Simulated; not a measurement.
**Structures of MnPt: which is lowest?**

Plane-wave DFT with scalar-relativistic PAW potentials, cutoff 500 eV, Γ-centred meshes chosen by cell and gap, Gaussian smearing with energies taken to zero width. Every cell was relaxed (cell and atoms) in a run of its own, within the symmetry of its start. Functional: r2SCAN.

Relaxed structures (starts from databases or built by putting these elements on another compound's sites):
A. Pm-3m, 2 atoms in the computed cell, a = 3.113 Å; sites (symmetry × multiplicity) Mn m-3m × 1, Pt m-3m × 1; start: built
B. P4/mmm, 2 atoms in the computed cell, a = 2.935 Å, c = 3.475 Å; sites (symmetry × multiplicity) Mn 4/mmm × 1, Pt 4/mmm × 1; start: database

Task: Rank them by energy. Could pressure change the order?

Result:
```tsv
structure	group	E − E(lowest) (meV/atom)	V (Å³/atom)	gap on mesh (eV)
B	P4/mmm	0.0	14.97	0.00
A	Pm-3m	22.4	15.08	0.00
```

B is lowest, 22 meV/atom under A. The lowest is also the densest of these, so pressure wouldn't bring one of the others in at first order. Other structures may lie lower than all of these, and vibrations aren't counted.

The state reached may not be the lowest one. Spin-orbit coupling is left out, which matters for the bands of heavy elements. Only parallel moments were tried here. Magnetic cells started from one order each; another order can shift an energy by tens of meV per atom.

Run time: one of the runs behind this, the r2SCAN cell relaxation (2 atoms in its input), took 1.7 min on one thread (processor not recorded). The program was a development build.
